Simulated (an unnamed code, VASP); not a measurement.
**Two plane-wave programs on NiO2**

File INCAR:

```
SYSTEM = NiO2
PREC = Accurate
ENCUT = 520
EDIFF = 1E-7
ISMEAR = -1
SIGMA = 0.05
LREAL = .False.
LASPH = .True.
NELM = 120
ALGO = Normal
ISIF = 2
LWAVE = .False.
LCHARG = .False.
ISPIN = 2
MAGMOM = 1 1 0 0 0 0
LORBIT = 11
LMAXMIX = 4
GGA = PE
NBANDS = 35
```

File KPOINTS:

```
regular mesh
0
Gamma
  10 10 3
  0 0 0
```

Contents of POSCAR:

```
NiO2
1.0
    2.9121517351      0.0000000000      0.0000000000
   -1.4560758676      2.5219973823      0.0000000000
    0.0000000000      0.0000000000     10.5552700000
Ni O
2 4
Direct
    0.0037330000      0.0003080000      0.5038420000
   -0.0259150000     -0.0060940000      0.0047410000
    0.3317570000      0.6532460000      0.5902020000
    0.3278410000      0.6786390000      0.9158640000
    0.6665610000      0.3233310000      0.4111290000
    0.6636720000      0.3359030000      0.0928430000
```

The input input.yaml:

```yaml
crystal:
  lattice:
    - [2.9121517351, 0.0, 0.0]
    - [-1.4560758676, 2.5219973823, 0.0]
    - [0.0, 0.0, 10.55527]
  atoms:
    - { symbol: Ni, position: [0.003733, 0.000308, 0.503842], spin: 1.0 }
    - { symbol: Ni, position: [-0.025915, -0.006094, 0.004741], spin: 1.0 }
    - { symbol: O, position: [0.331757, 0.653246, 0.590202] }
    - { symbol: O, position: [0.327841, 0.678639, 0.915864] }
    - { symbol: O, position: [0.666561, 0.323331, 0.411129] }
    - { symbol: O, position: [0.663672, 0.335903, 0.092843] }
hamiltonian:
  xc: pbe
  pseudopotentials: { kind: paw }
magnetization:
  spin_polarized: true
kpoints:
  mp_grid: { grid: [10, 10, 3] }
scf:
  occupations: { method: fermi_dirac, width: 0.05 }
output:
  forces: true
  stress: true
  eigenvalues: true
```

Change from the starting cell: atoms moved at random, drawn with an rms of 0.05 Å.

Alike in both runs: task single point; functional PBE; k mesh 10 × 10 × 3; occupations fermi-dirac, width 0.05 eV; collinear spin, ferromagnetic start.

```csv
,VASP,unnamed code
version,VASP 6.6.1,unnamed code
potentials or method,"VASP PAW PBE potentials, release 64 (Ni, O)",unnamed-code PAW
plane-wave cutoff (eV),520,420
valence electrons in the cell,44,60
```

|  | VASP | unnamed code | unnamed code less VASP |
| --- | --- | --- | --- |
| gap on the k mesh at the Fermi level (eV) | 0.93 | 0.95 | +0.018 |
| least direct gap on the mesh (eV) | 1.22 | 1.25 | +0.027 |
| pressure (GPa) | -8.8 | -9.4 | -0.54 |
| largest component of the traceless stress (GPa) | 4.88 | 5.21 | +0.328 |
| rms of the force components (eV/Å) | 0.478 | 0.488 | +0.0102 |
| net moment per atom (μB) | 0.00 | 0.00 | 0.000 |

Atom by atom the forces differ by 0.026 eV/Å (rms over components). The two sets of potentials don't hold the same shells in valence.

Caveats: an odd mesh through Γ misses points on the zone boundary, where band edges often lie (VASP); odd divisions of the mesh miss points on the zone boundary, where band edges often lie, so the gap on the mesh can be too wide (unnamed code); the pressure holds a Pulay correction of +0.7 GPa for the finite cutoff (unnamed code); the starting moments weren't kept (unnamed code).

Run times:

|  | VASP | unnamed code |
| --- | --- | --- |
| wall time | not given | 81 s |
| run on | 1 core | 2 threads |
| processor | AMD EPYC 9R45 (Zen 5) | Arm Neoverse V1 |
| launch command | `mpirun -np 1 vasp_std > vasp.out` | `dft run input.yaml --threads 2 --pin off --max-ram 5120MiB --backend cpu --events-out ev --progress --plain --runs-dir out` |

Each time is that of a single run on a host shared with other jobs, which can slow it. A time includes anything else that the run computed. The unnamed code was a development build. These times show the scale of the cost.
